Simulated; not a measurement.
The cell is a 4-atom cell of AlGaN₂ (P-4m2) from a materials database; cell and atoms were relaxed with r2SCAN. The symmetry is P-4m2 (No. 115, tetragonal); conventional cell a = 3.138 Å, c = 4.423 Å, 10.89 Å³ an atom. Al has 4 N at 1.89 Å; Ga has 4 N at 1.95 Å; N has 2 Al at 1.89 Å and 2 Ga at 1.95 Å.

The questions ask for values computed with a plane-wave code on this geometry. Non-magnetic throughout; all numbers are computed.

Given (8×8×6 mesh): With LDA the gap is 2.87 eV and direct, at Γ.

Question: Estimate the gap with PBE+SOC on 8×8×6.

Answer: PBE+SOC gives a direct gap of 2.85 eV at Γ. Spin-orbit coupling itself accounts for -0.01 eV. The gap differs by -0.02 eV from LDA's.

Question: How does the gap change from LDA to r2SCAN (8×8×6)?

Answer: With r2SCAN the gap is 3.37 eV and direct, at Γ. The gap differs by +0.50 eV from LDA's.

Question: What does G0W0@PBE with 322 empty bands, a screening cutoff of 220 eV and a 4×4×4 mesh give?

Answer: 4.25 eV (PBE's gap over the path plus the quasiparticle shift read on the mesh). G0W0 moves the gap on the mesh from 2.85 eV (PBE) to 4.24 eV (direct at Γ). Renormalisation factors Z lie between 0.76 and 0.82. The G0W0 figures hold for the stated bands, cutoff and mesh and aren't extrapolated.

Question: Roughly how does the cost of the DDH-PBE0 run (6×6×4) compare with r2SCAN's (8×8×6)?

Answer: About 9 times as much (110 core-seconds against 12 core-seconds, on 2 threads of Arm Neoverse V2, with other jobs on the host).

Question: How strongly does the crystal screen a field with clamped ions (r2SCAN)?

Answer: The clamped-ion dielectric constant comes out as 4.81 along x and y, 4.79 along z. Born charges, averaged over directions: Al +2.58, Ga +2.60, N -2.59 e.

Question: Relaxed again with PBEsol, is the cell stable at the zone centre, and where do its optical modes lie?

Answer: The zone-centre optical frequencies run from 252 to 686 cm⁻¹, none imaginary (the rest of the zone wasn't tested). With the long-range field the highest mode reaches 810 cm⁻¹. By the program's warning the force constants, and with them frequencies and ε⁰, aren't converged on this mesh.

Only the levels marked +SOC include spin-orbit coupling.

The meshes of the hybrids are coarse, so their gaps aren't converged to the digits shown.

With a shallow d shell on the cation, G0W0 converges slowly in bands and cutoff, so these values are in doubt.

Set aside, since their points miss a band edge that the other levels read or their mesh is too coarse: HSE06+SOC.
